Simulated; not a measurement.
A crystal relaxed with r2SCAN in a plane-wave code has space group P-3m1 (No. 164) and a = 4.147 Å, c = 6.988 Å.

```json
{"atom": "Ca", "site": "1a", "x": "0.0000", "y": "0.0000", "z": "0.0000"}
{"atom": "Xx", "site": "2d", "x": "0.3333", "y": "0.6667", "z": "0.6307"}
{"atom": "As", "site": "2d", "x": "0.3333", "y": "0.6667", "z": "0.2595"}
```

r2SCAN gives a direct gap of 0.87 eV at Γ. HSE06 gives a direct gap of 1.28 eV at Γ. The lowest empty level at M lies only 25 meV higher, so the place of the conduction bottom isn't settled. Meshes: r2SCAN 12×12×4, HSE06 6×6×2. r2SCAN's ε∞ is 11.1 along x and y, 10.3 along z.

Task: Which element is Xx?
A. Zn
B. Cd
C. Mg
D. Hg

Result: A. Xx is Zn: a 5-atom cell of CaZn2As2 started from a crystallographic database. Ca is surrounded by 6 As at 3.00 Å; Zn is surrounded by 4 As at 2.51–2.59 Å; As is surrounded by 4 Zn at 2.51–2.59 Å and 3 Ca at 3.00 Å.

Calculated for a static, non-magnetic cell.

Spin-orbit coupling is left out.

The meshes of the hybrids are coarse, so their gaps aren't converged to the digits shown.

For a response run the program warns that the ground state's bands aren't all converged, so ε∞ carries an extra error.

Time and hardware: 8 timed runs behind this (inputs of 5 atoms) needed 5.8 s to 2.6 min of wall time each (median 19 s), on 2 threads of AMD EPYC 7R13 (Zen 3), plus one NVIDIA H100 GPU for 3 of the runs. The hosts were shared, and the program was a development build.
